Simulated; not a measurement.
One structure, 3 elements: K2S3, Rb2S3, Cs2S3

Plane-wave DFT with scalar-relativistic PAW potentials, cutoff 420 eV, Γ-centred meshes chosen by cell and gap, Gaussian smearing with energies taken to zero width. Every cell was relaxed (cell and atoms) in a run of its own, within the symmetry of its start. Functional: PBE.

All members share space group Cmc2_1 and the same sites; only the element on one set of sites changes (K, Rb, Cs). Members needn't be the stable form of their composition. Energies over the elements, where given, are against the elements' standard states in the same functional (H₂, N₂, O₂ and halogens uncorrected, Hg as a solid). The first member:

Space group Cmc2_1 (No. 36). a = 7.345 Å, b = 10.235 Å, c = 7.579 Å, α = 90.00°, β = 90.00°, γ = 90.00°
| atom | site | symmetry | x | y | z |
| --- | --- | --- | --- | --- | --- |
| K | 4a | m.. | 0.5000 | 0.9164 | 0.1559 |
| K | 4a | m.. | 0.5000 | 0.3944 | 0.8879 |
| S | 8b | 1 | 0.2306 | 0.1564 | 0.0007 |
| S | 4a | m.. | 0.5000 | 0.6990 | 0.8455 |

| compound | V (Å³/atom) | a (Å) | b (Å) | c (Å) | gap on mesh (eV) | energy over elements (eV/atom) |
| --- | --- | --- | --- | --- | --- | --- |
| K2S3 | 28.49 | 7.345 | 10.235 | 7.579 | 1.26 | -0.805 |
| Cs2S3 | 36.88 | 7.832 | 11.199 | 8.410 | 1.37 | -0.834 |

Predict the member with Rb.

V (Å³/atom) 32.16, a (Å) 7.568, b (Å) 10.706, c (Å) 7.939, gap on mesh (eV) 1.30, energy over elements (eV/atom) -0.800. Interpolating linearly in period between K and Cs would give 32.68 Å³/atom (1.6 % too large) and a gap of 1.31 eV, with -0.819 eV/atom over the elements. Over the whole series the volume grows at each step down the group; the gap widens; binding against the elements is strongest for Cs.

Spin-orbit coupling is left out, which matters for the bands of heavy elements.

Cost: 7 timed runs behind this took 4.4 s to 4.9 min of wall time each (median 25 s), on 1 to 10 threads of Arm Neoverse V2 or Intel Xeon Platinum 8259CL (Skylake/Cascade Lake), where recorded. Launch command of the longest: `dft run input.yaml --threads 1 --pin off --max-ram 2560MiB --backend cpu --events-out ev --progress --plain --runs-dir out`. Some hosts were shared, so the times are rough. The program was a development build.
